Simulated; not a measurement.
## Sensitivity of the gradients in KNaTi4P6O24 to the input

This input was run with an electronic-structure code:

```yaml
crystal:
  lattice:
    - [3.42543439, 1.97767547, 6.08934995]
    - [-3.42543439, 1.97767547, 6.08934995]
    - [0.0, -3.95535094, 6.08934995]
  atoms:
    - { symbol: K, position: [0.0, 0.0, 0.0] }
    - { symbol: Na, position: [0.5, 0.5, 0.5] }
    - { symbol: Ti, position: [0.352871, 0.352871, 0.352871] }
    - { symbol: Ti, position: [0.852347, 0.852347, 0.852347] }
    - { symbol: Ti, position: [0.647129, 0.647129, 0.647129] }
    - { symbol: Ti, position: [0.147653, 0.147653, 0.147653] }
    - { symbol: P, position: [0.965956, 0.2503, 0.532771] }
    - { symbol: P, position: [0.532771, 0.965956, 0.2503] }
    - { symbol: P, position: [0.2503, 0.532771, 0.965956] }
    - { symbol: P, position: [0.467229, 0.034044, 0.7497] }
    - { symbol: P, position: [0.7497, 0.467229, 0.034044] }
    - { symbol: P, position: [0.034044, 0.7497, 0.467229] }
    - { symbol: O, position: [0.236762, 0.357011, 0.992738] }
    - { symbol: O, position: [0.992738, 0.236762, 0.357011] }
    - { symbol: O, position: [0.357011, 0.992738, 0.236762] }
    - { symbol: O, position: [0.735564, 0.492211, 0.85874] }
    - { symbol: O, position: [0.85874, 0.735564, 0.492211] }
    - { symbol: O, position: [0.492211, 0.85874, 0.735564] }
    - { symbol: O, position: [0.763238, 0.642989, 0.007262] }
    - { symbol: O, position: [0.007262, 0.763238, 0.642989] }
    - { symbol: O, position: [0.642989, 0.007262, 0.763238] }
    - { symbol: O, position: [0.264436, 0.507789, 0.14126] }
    - { symbol: O, position: [0.14126, 0.264436, 0.507789] }
    - { symbol: O, position: [0.507789, 0.14126, 0.264436] }
    - { symbol: O, position: [0.428367, 0.563289, 0.788943] }
    - { symbol: O, position: [0.788943, 0.428367, 0.563289] }
    - { symbol: O, position: [0.563289, 0.788943, 0.428367] }
    - { symbol: O, position: [0.928247, 0.292951, 0.064736] }
    - { symbol: O, position: [0.064736, 0.928247, 0.292951] }
    - { symbol: O, position: [0.292951, 0.064736, 0.928247] }
    - { symbol: O, position: [0.571633, 0.436711, 0.211057] }
    - { symbol: O, position: [0.211057, 0.571633, 0.436711] }
    - { symbol: O, position: [0.436711, 0.211057, 0.571633] }
    - { symbol: O, position: [0.071753, 0.707049, 0.935264] }
    - { symbol: O, position: [0.935264, 0.071753, 0.707049] }
    - { symbol: O, position: [0.707049, 0.935264, 0.071753] }
kpoints:
  mp_grid: { grid: [3, 3, 3] }
scf:
  occupations: { method: fermi_dirac, width: 0.02 }
  max_iter: 80
hamiltonian:
  xc: pbe
  pseudopotentials: { kind: paw }
output:
  forces: true
  stress: true
  populations: true
  efg:
    quadrupole_moments_barn: { K: 0.0603, Na: 0.104, Ti: 0.247, O: -0.02558 }
    contact_densities: true
```

```sh
dft run input.yaml --threads 1 --pin off --max-ram 2560MiB --backend cpu --events-out ev --progress --plain --runs-dir out
```

It converged. Of its output the block on the nuclei alone is shown, without the SCF iterations, energies, forces and stress (one atom of each set):

```
--- PAW observables at the nuclei: V_zz in 10²¹ V/m², potentials from the cell's mean, atoms counted from 1 ---
  atom   1  K  V_zz =   -13.950547   η = 0.0000   by run symmetry: allowed   C_q = -20.3406 MHz
            electrostatic potential = -2076.818212 V   contact ρ = 34768.766506 e/Å³
  atom   2  Na V_zz =    -3.157820   η = 0.0000   by run symmetry: allowed   C_q = -7.9410 MHz
            electrostatic potential = -987.423865 V   contact ρ = 5904.931809 e/Å³
  atom   3  Ti V_zz =    -1.583764   η = 0.0000   by run symmetry: allowed   C_q = -9.4589 MHz
            electrostatic potential = -2538.780272 V   contact ρ = 56811.038373 e/Å³
  atom   4  Ti V_zz =    -0.914345   η = 0.0000   by run symmetry: allowed   C_q = -5.4609 MHz
            electrostatic potential = -2539.111736 V   contact ρ = 56811.545830 e/Å³
  atom   7  P  V_zz =    -1.674094   η = 0.2828   by run symmetry: allowed
            electrostatic potential = -1505.369809 V   contact ρ = 16012.425131 e/Å³
  atom  13  O  V_zz =    -3.289091   η = 0.3458   by run symmetry: allowed   C_q = +2.0344 MHz
            electrostatic potential = -631.339885 V   contact ρ = 2156.511884 e/Å³
  atom  16  O  V_zz =    -3.090197   η = 0.2918   by run symmetry: allowed   C_q = +1.9114 MHz
            electrostatic potential = -631.164762 V   contact ρ = 2156.354890 e/Å³
  atom  25  O  V_zz =    -2.409537   η = 0.5227   by run symmetry: allowed   C_q = +1.4904 MHz
            electrostatic potential = -631.581079 V   contact ρ = 2156.091647 e/Å³
  atom  28  O  V_zz =    -2.145869   η = 0.8466   by run symmetry: allowed   C_q = +1.3273 MHz
            electrostatic potential = -631.763112 V   contact ρ = 2156.400565 e/Å³
```

Q: Can these gradients be trusted, and how do they compare with a run on standard settings?

A: No. Against the standard input the change is `crystal.lattice`: [[4.2817929935, 2.4720943374, 7.6116874413], [-4.2817929935, 2.4720943374, 7.6116874413], [0.0, -4.9441886748, 7.6116874413]] → [[3.42543439, 1.97767547, 6.08934995], [-3.42543439, 1.97767547, 6.08934995], [0.0, -3.95535094, 6.08934995]]; `scf.max_iter`: not typed → 80. A site carries the number of its first atom; V_zz in 10²¹ V/m².

```json
{"site": "K", "atom": "1", "V_zz standard": "-3.54", "η standard": "0.00", "V_zz here": "-13.95", "η here": "0.00"}
{"site": "Na", "atom": "2", "V_zz standard": "-0.92", "η standard": "0.00", "V_zz here": "-3.16", "η here": "0.00"}
{"site": "Ti3", "atom": "3", "V_zz standard": "-0.31", "η standard": "0.00", "V_zz here": "-1.58", "η here": "0.00"}
{"site": "Ti4", "atom": "4", "V_zz standard": "0.066", "η standard": "0.00", "V_zz here": "-0.91", "η here": "0.00"}
{"site": "P", "atom": "7", "V_zz standard": "0.72", "η standard": "0.37", "V_zz here": "-1.67", "η here": "0.28"}
{"site": "O13", "atom": "13", "V_zz standard": "9.62", "η standard": "0.09", "V_zz here": "-3.29", "η here": "0.35"}
{"site": "O16", "atom": "16", "V_zz standard": "9.77", "η standard": "0.08", "V_zz here": "-3.09", "η here": "0.29"}
{"site": "O25", "atom": "25", "V_zz standard": "9.74", "η standard": "0.20", "V_zz here": "-2.41", "η here": "0.52"}
{"site": "O28", "atom": "28", "V_zz standard": "9.86", "η standard": "0.12", "V_zz here": "-2.15", "η here": "0.85"}
```

The largest change of V_zz is on O13, from 9.62 to -3.29. Small gradients that grow severalfold: Ti3 (-0.31 to -1.58). Where |V_zz| stays above 0.1 and the axes keep their order, η moves most on O28, from 0.12 to 0.85. On O16, O25, O13, P V_xx and V_yy change places (or their axes turn by over 50°), so the two values of η hide a larger change. V_zz changes sign on O28 (axis turned by 14°), O16 (axis turned by 21°), O25 (axis turned by 18°), O13 (axis turned by 21°), P (axis turned by 18°), Ti4 (same axis). At these positions the changed run has forces up to 22.6 eV/Å, so its atoms aren't at their own equilibrium. Its pressure is 448 GPa, against 0 GPa in the reference run. SCF iterations: 9 and 8. The changed input holds a lattice far too small, so its numbers aren't properties of the crystal.

Time and hardware: of two timed runs behind this (inputs of 36 atoms), the shorter took 41 s of wall time and the longer 90 s, on one thread of Arm Neoverse V1. The hosts were shared, and the program was a development build.
